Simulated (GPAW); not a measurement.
Set up this calculation in GPAW 26.7.0, as an ASE script.

```yaml
Task: relaxation of cell and atoms
Functional: RPBE
Dispersion: D3
Potentials_or_basis: the program's PAW data sets (release 1.2.1) made for this functional
Cutoff: 600 eV
Basis: pw
k_mesh: 6 × 6 × 3
Occupations: fermi-dirac, width 0.05 eV
Spin: no spin polarisation
Target_pressure: 5 GPa
Maxiter: 150
Optimizer: FIRE
Fmax: 0.01 eV/Å
Max_steps: 60
Target_pressure: 5 GPa
```

The structure of HfS2 lies in HfS2.cif:

```cif
data_HfS2
_cell_length_a 3.63966418
_cell_length_b 3.63966418
_cell_length_c 6.05556247
_cell_angle_alpha 90.00000000
_cell_angle_beta 90.00000000
_cell_angle_gamma 120.00000000
_space_group_name_H-M_alt 'P-3m1'
_space_group_name_Hall '-P 3 2"'
_space_group_IT_number 164
loop_
_space_group_symop_operation_xyz
'x,y,z'
'-x,-y,-z'
'-y,x-y,z'
'y,-x+y,-z'
'-x+y,-x,z'
'x-y,x,-z'
'y,x,-z'
'-y,-x,z'
'x-y,-y,-z'
'-x+y,y,z'
'-x,-x+y,-z'
'x,x-y,z'
loop_
_atom_site_label
_atom_site_type_symbol
_atom_site_symmetry_multiplicity
_atom_site_Wyckoff_symbol
_atom_site_fract_x
_atom_site_fract_y
_atom_site_fract_z
_atom_site_occupancy
Hf1 Hf 1 a 0.0000000000 0.0000000000 0.0000000000 1
S1 S 2 d 0.3333333333 0.6666666667 0.2360479500 1
```

The cell is a database's computed one.

The input as run:

run.py

```python
from ase.calculators.mixing import SumCalculator
from ase.filters import FrechetCellFilter
from ase.io import read, write
from ase.optimize import FIRE
from ase.units import GPa
from dftd3.ase import DFTD3
from gpaw import GPAW, PW

atoms = read('HfS2.cif')

calc = GPAW(mode=PW(600),
            xc='RPBE',
            kpts={'size': (6, 6, 3), 'gamma': True},
            occupations={'name': 'fermi-dirac', 'width': 0.05},
            nbands=24,
            convergence={'density': 1e-05, 'energy': 1e-05},
            maxiter=150,
            txt='gpaw.txt')
atoms.calc = SumCalculator([calc, DFTD3(method='rpbe', damping='d3zero')])
opt = FIRE(FrechetCellFilter(atoms, scalar_pressure=5 * GPa), trajectory='relax.traj', logfile='-')
done = opt.run(fmax=0.01, steps=60)
calc.write('gs.gpw')
write('result.traj', atoms)
print('Converged:', done)
print('Cell:', atoms.cell.cellpar().round(4))
print('Volume:', round(atoms.get_volume(), 4))
print(atoms.get_scaled_positions().round(5))
```

Potentials or basis: the program's PAW data sets (release 1.2.1) made for this functional, pw.

Run with:

```console
$ OMP_NUM_THREADS=1 python run.py
```

It gave:

| Quantity | Value |
| --- | --- |
| Relaxed volume | 20.38 Å³/atom |
| Relaxed cell | a = 3.578 Å, b = 3.578 Å, c = 5.512 Å, α = 90.00°, β = 90.00°, γ = 120.00° |
| Space group after relaxing (to 0.05 Å) | P-3m1 (No. 164) |
| Energy change on relaxing (the enthalpy is what falls) | +23.9 meV/atom |
| Ionic steps | 29 |
| Pressure after relaxing | 5.0 GPa |
| Largest force after relaxing | 0.005 eV/Å |
| Band gap on the k mesh | 0.64 eV, indirect (least direct gap 1.64 eV) |
| Dispersion energy per atom | -0.391 eV |

Caveat: the real-space grid changes only in steps as the cell moves; spin-orbit coupling is left out, which moves the levels of the heavy elements; an odd mesh through Γ misses points on the zone boundary, where band edges often lie.

Wall time 4.8 min on 1 thread of Arm Neoverse V2, on a shared host, peak memory 0.28 GiB.
